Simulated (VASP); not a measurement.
HgS:

```
Hg S
1.0
     0.00000    2.79076    2.79076
     2.79076    0.00000    2.79076
     2.79076    2.79076    0.00000
Hg S
1 1
Direct
  0.00000 0.00000 0.00000
  0.50000 0.50000 0.50000
```

Measurements of this composition are mostly on another form, of space group No. 152.

- Program: VASP 6.6.1
- Task: relaxation of cell and atoms
- Functional: PBEsol
- Potentials or basis: VASP PAW PBE potentials, release 64 (Hg, S)
- Cutoff: 600 eV
- k mesh: 14 × 14 × 14
- Occupations: gaussian, width 0.1 eV
- Spin: no spin polarisation

At the start: pressure -4.3 GPa; volume 21.74 Å³/atom.

Problem. Where does the relaxation end?

Solution. Over 3 steps the energy falls by 19.1 meV/atom and the volume is 20.41 Å³/atom (-6.1 %); space group Fm-3m (No. 225, to 0.05 Å).

The path:
```csv
step,energy change (eV),largest force (eV/Å),pressure (GPa),volume (Å³)
1,0.0000,0.0000,-4.34,43.47
2,-0.0323,0.0000,2.03,39.87
3,-0.0383,0.0000,0.03,40.82
```

Final structure:
```yaml
crystal:
  lattice:
    - [0.00000, 2.73290, 2.73290]
    - [2.73290, 0.00000, 2.73290]
    - [2.73290, 2.73290, 0.00000]
  atoms:
    - { symbol: Hg, position: [0.00000, 0.00000, 0.00000] }
    - { symbol: S, position: [0.50000, 0.50000, 0.50000] }
```

Caveat: the PAW data sets were made with another functional, which shifts forces and pressure a little.

Timing: the PBEsol cell relaxation behind this (2 atoms in its input) took 83 s of wall time on one MPI rank of Intel Xeon Platinum 8488C (Sapphire Rapids). The command was `mpirun -np 1 vasp_std > vasp.out`. The host was shared with other jobs, which can slow a run.
